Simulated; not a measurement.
LaSF under several functionals and dispersion corrections (calculated)

Starting cell:

```cif
data_structure
_symmetry_space_group_name_H-M 'P 1'
_symmetry_Int_Tables_number 1
_cell_length_a 4.0375
_cell_length_b 4.0375
_cell_length_c 6.9776
_cell_angle_alpha 90.000
_cell_angle_beta 90.000
_cell_angle_gamma 90.000
_cell_volume 113.75
loop_
_atom_site_label
_atom_site_type_symbol
_atom_site_fract_x
_atom_site_fract_y
_atom_site_fract_z
_atom_site_occupancy
La1 La 0.50000 0.00000 0.23179 1
La2 La 0.00000 0.50000 0.76821 1
S1 S 0.50000 0.00000 0.64944 1
S2 S 0.00000 0.50000 0.35056 1
F1 F 0.00000 0.00000 0.00000 1
F2 F 0.50000 0.50000 0.00000 1
```

Plane waves and PAW, scalar-relativistic (no spin–orbit coupling), 6×6×4 k-mesh. No spin polarisation. In the setting of the table the starting cell (space group P4/nmm) has 4.038 × 4.038 × 6.978 Å. Each functional was followed to zero pressure with shape and atoms relaxed, then fitted over four more volumes within ±4 % of it.

Question: What cell, stiffness and gap does each give?

Answer: 
```json
{"functional": "rPW86-PBE + rVV10", "V0 (Å³/atom)": "19.43", "cell": "4.076 × 4.076 × 7.015 Å", "B0 (GPa)": "95", "B′ from the pressures": "4.4", "gap on the mesh": "1.53 eV", "cutoff (eV)": "420"}
{"functional": "BLYP", "V0 (Å³/atom)": "20.17", "cell": "4.116 × 4.116 × 7.145 Å", "B0 (GPa)": "83", "B′ from the pressures": "4.3", "gap on the mesh": "1.70 eV", "cutoff (eV)": "420"}
{"functional": "PBEsol + D3(BJ)", "V0 (Å³/atom)": "17.95", "cell": "3.970 × 3.970 × 6.834 Å", "B0 (GPa)": "108", "B′ from the pressures": "4.3", "gap on the mesh": "1.21 eV", "cutoff (eV)": "420"}
```

The volumes span 12.4 %, from PBEsol + D3(BJ) to BLYP, and the stiffness falls as the cell grows.

Caveats: gaps at these levels are rough, and mostly too small.

Points behind the fit for rPW86-PBE + rVV10:

```json
{"V (Å³/atom)": "18.652", "E − Emin (meV/atom)": "9.94", "P (GPa)": "4.25"}
{"V (Å³/atom)": "19.041", "E − Emin (meV/atom)": "2.39", "P (GPa)": "2.01"}
{"V (Å³/atom)": "19.429", "E − Emin (meV/atom)": "0.00", "P (GPa)": "0.00"}
{"V (Å³/atom)": "19.818", "E − Emin (meV/atom)": "2.25", "P (GPa)": "-1.81"}
{"V (Å³/atom)": "20.206", "E − Emin (meV/atom)": "8.62", "P (GPa)": "-3.43"}
```

Time and hardware: 18 of the runs behind this (inputs of 6 atoms) needed 2 to 6 s of wall time each (median 4.1 s), on 8 threads of Arm Neoverse V2. Launch command: `dft run input.yaml --threads 8 --pin off --max-ram 12288MiB --backend cpu --events-out ev --progress --plain --runs-dir out`. The hosts were shared, and the program was a development build.
